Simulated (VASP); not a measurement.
Here is a VASP 6.6.1 calculation.

The input INCAR:

```
SYSTEM = BaSn3
  PREC = Accurate
  ENCUT = 520
  EDIFF = 1E-6
  ISMEAR = 1
  SIGMA = 0.1
  LREAL = .FALSE.
  LASPH = .TRUE.
  NELM = 80
  ALGO = Normal
  ISIF = 2
  LWAVE = .FALSE.
  LCHARG = .FALSE.
  NBANDS = 62
  KPAR = 4
```

The input KPOINTS:

```
regular mesh
0
G
  6 6 7
  0 0 0
```

The input POSCAR:

```
BaSn3                                   
1.0
    7.2503020319      0.0000000000     -0.0000000000
   -3.6251510159      6.2789457448     -0.0000000000
    0.0000000000      0.0000000000      5.3934063879
  Ba              Sn            
     2     6
Direct
     0.3333333332999970    0.6666666667000030    0.2500000000000000
     0.6666666667000030    0.3333333332999970    0.7500000000000000
     0.7161971521905300    0.8580985760952686    0.7500000000000000
     0.8580985760952686    0.7161971521905300    0.2500000000000000
     0.1419014239047314    0.8580985760952686    0.7500000000000000
     0.2838028478094700    0.1419014239047314    0.2500000000000000
     0.1419014239047314    0.2838028478094700    0.7500000000000000
     0.8580985760952686    0.1419014239047314    0.2500000000000000
```

Contents of KPOINTS_OPT:

```
explicit points
258
Reciprocal
 0.0000000000  0.0000000000  0.0000000000 1
 0.0263157895  0.0000000000  0.0000000000 1
 0.0526315789  0.0000000000  0.0000000000 1
 0.0789473684  0.0000000000  0.0000000000 1
 0.1052631579  0.0000000000  0.0000000000 1
 0.1315789474  0.0000000000  0.0000000000 1
[... 250 lines left out ...]
 0.5000000000  0.0000000000  0.0304646400 1
 0.5000000000  0.0000000000 -0.0304646400 1
```

Potentials or basis: VASP PAW LDA potentials, release 64 (Ba_sv, Sn_d).

Run with:

```console
$ cat potpaw_LDA.64/Ba_sv/POTCAR potpaw_LDA.64/Sn_d/POTCAR > POTCAR
$ mpirun -np 4 vasp_std > vasp.out
```

**Question.** Predict the pressure.

**Answer.** -1.4 GPa.

**Question.** What does it give for the band gap along the path?

**Answer.** None (metal or under the smearing width).

Levels at the corners of the path, in eV from the Fermi level:
```tsv
point	band 49	band 50	band 51	band 52	band 53	band 54
Γ	-1.57	-1.29	-1.29	0.07	0.07	0.27
M	-1.80	-1.61	-1.27	-1.26	0.02	1.09
M	-1.80	-1.61	-1.27	-1.26	0.02	1.09
K	-1.76	-1.76	-1.04	-0.72	-0.72	-0.41
K	-1.76	-1.76	-1.04	-0.72	-0.72	-0.41
Γ	-1.57	-1.29	-1.29	0.07	0.07	0.27
Γ	-1.57	-1.29	-1.29	0.07	0.07	0.27
A	-2.43	-2.43	0.53	0.53	2.55	2.55
A	-2.43	-2.43	0.53	0.53	2.55	2.55
L	-1.44	-1.44	0.12	0.12	0.77	0.77
L	-1.44	-1.44	0.12	0.12	0.77	0.77
H	-1.84	-1.84	0.26	0.26	1.09	1.09
H	-1.84	-1.84	0.26	0.26	1.09	1.09
A	-2.43	-2.43	0.53	0.53	2.55	2.55
L	-1.44	-1.44	0.12	0.12	0.77	0.77
M	-1.80	-1.61	-1.27	-1.26	0.02	1.09
K	-1.76	-1.76	-1.04	-0.72	-0.72	-0.41
H	-1.84	-1.84	0.26	0.26	1.09	1.09
```

Caveat: spin-orbit coupling is left out, which moves the levels of the heavy elements.

Timing: the LDA band structure behind this (8 atoms in its input) took 13 min of wall time on 4 MPI ranks of AMD EPYC 7R43 (Zen 3). The host was shared, so the time is rough.
